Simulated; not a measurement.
**LaSb: a single-point run**

The task is a single-point run on LaSb. The structure is shown as the input types it.

Program: an electronic-structure code. Level of theory: DFT, PBEsol, PAW with the program's default frozen-core files, scalar-relativistic. These are calculated values, not measurements.

**Experimental background.**

Shubnikov–de Haas oscillations in single crystals grown from tin flux give the extremal areas of the Fermi surface. For the field along [001], the two lowest frequencies are 210.4 and 430.8 T at 1.8 K [1]. A second study, at 2.5 K, finds 212 T for the electron pocket at X and 430 T for the smaller hole pocket at Γ, the latter from a fit to the angle dependence [2]. The two sets agree to within 1%. A similar fit gives the larger hole pocket a minimum of 890 T, for the field along [011] [2]. Spin–orbit coupling splits the Sb 5p states at Γ by several tenths of an eV, so a calculation must include it before its hole pockets are compared with these frequencies.

Soft-x-ray photoemission at 40 K, on a Bridgman crystal cleaved along (100), places the bottom of the La 5d conduction band at X 0.25–0.3 eV below the Fermi level, and the nearly flat top Sb 5p band there at about 0.5 eV [3]. The source concludes that these bands do not cross. In normal-emission spectra presumed to be of LaSb, a valence band disperses from about 0.5 eV near Γ to about 2.5 eV midway between Γ and X, and returns towards 2 eV near X [3]. Raman spectra at 5 K show a broad peak near 18 meV, assigned to phonons because CeSb shows it too [4]. Since first-order Raman scattering is forbidden in ideal rock salt, this peak is better compared with a phonon density of states than with a zone-centre mode.

Sources

[1] "Presence of Exotic Electronic Surface States in LaBi and LaSb" (2016, arXiv:1607.04178)
[2] "Separation of Electron and Hole Dynamics in the Semimetal LaSb" (2017, arXiv:1708.05416)
[3] "Three-dimensional band structure of LaSb and CeSb:Absence of band inversion" (2017, arXiv:1707.05100)
[4] "Multipole polaron in the devil's staircase of CeSb" (2021, arXiv:2105.11772)

The runs below aren't set against these values.

**1. The starting structure**

Symmetry: Fm-3m, No. 225, cubic system. Conventional cell: a = 6.490 Å, b = 6.490 Å, c = 6.490 Å, α = 90.00°, β = 90.00°, γ = 90.00°. La (site symmetry m-3m) is surrounded by 6 Sb at 3.25 Å. Sb (site symmetry m-3m) is surrounded by 6 La at 3.25 Å.

Coordinates:

```
La Sb
1.0
     0.00000    3.24500    3.24500
     3.24500    0.00000    3.24500
     3.24500    3.24500    0.00000
La Sb
1 1
Direct
  0.00000 0.00000 0.00000
  0.50000 0.50000 0.50000
```

**2. Running it**

File input.yaml:

```yaml
crystal:
  lattice:
    - [0.0, 3.245, 3.245]
    - [3.245, 0.0, 3.245]
    - [3.245, 3.245, 0.0]
  atoms:
    - { symbol: La, position: [0.0, 0.0, 0.0] }
    - { symbol: Sb, position: [0.5, 0.5, 0.5] }
kpoints:
  mp_grid: { grid: [10, 10, 10] }
  band_path:
    path:
      - [0.0, 0.0, 0.0]
      - [0.5, 0.0, 0.5]
      - [0.625, 0.25, 0.625]
      - [0.375, 0.375, 0.75]
      - [0.0, 0.0, 0.0]
      - [0.5, 0.5, 0.5]
      - [0.5, 0.25, 0.75]
      - [0.5, 0.0, 0.5]
    npoints: 5
scf:
  occupations: { method: fermi_dirac, width: 0.05 }
  convergence: { dr2_threshold: 1.0e-16 }
  max_iter: 100
hamiltonian:
  xc: pbesol
  pseudopotentials: { kind: paw }
output:
  forces: true
  stress: true
  eigenvalues: true
  efg: { contact_densities: true }
```

On the command line:

```bash
dft run input.yaml --threads 1 --pin off --max-ram 2048MiB --backend cpu --events-out ev --progress --plain --runs-dir out
```

What happens when this is run?

This run ends as converged, with warnings (gradients without spin orbit). That alone doesn't make the input a sound one.

The suspect setting: scf.convergence.dr2_threshold is 1.0e-16. The risk: threshold needlessly tight. Once met, so tight a threshold does no harm; it costs cycles.

To check: delete scf.convergence.dr2_threshold (the default then holds).

Run times: of two timed runs behind this (inputs of 2 atoms), the shorter needed 9.1 s of wall time and the longer 11 s, on one thread (processor not recorded). The program was a development build.
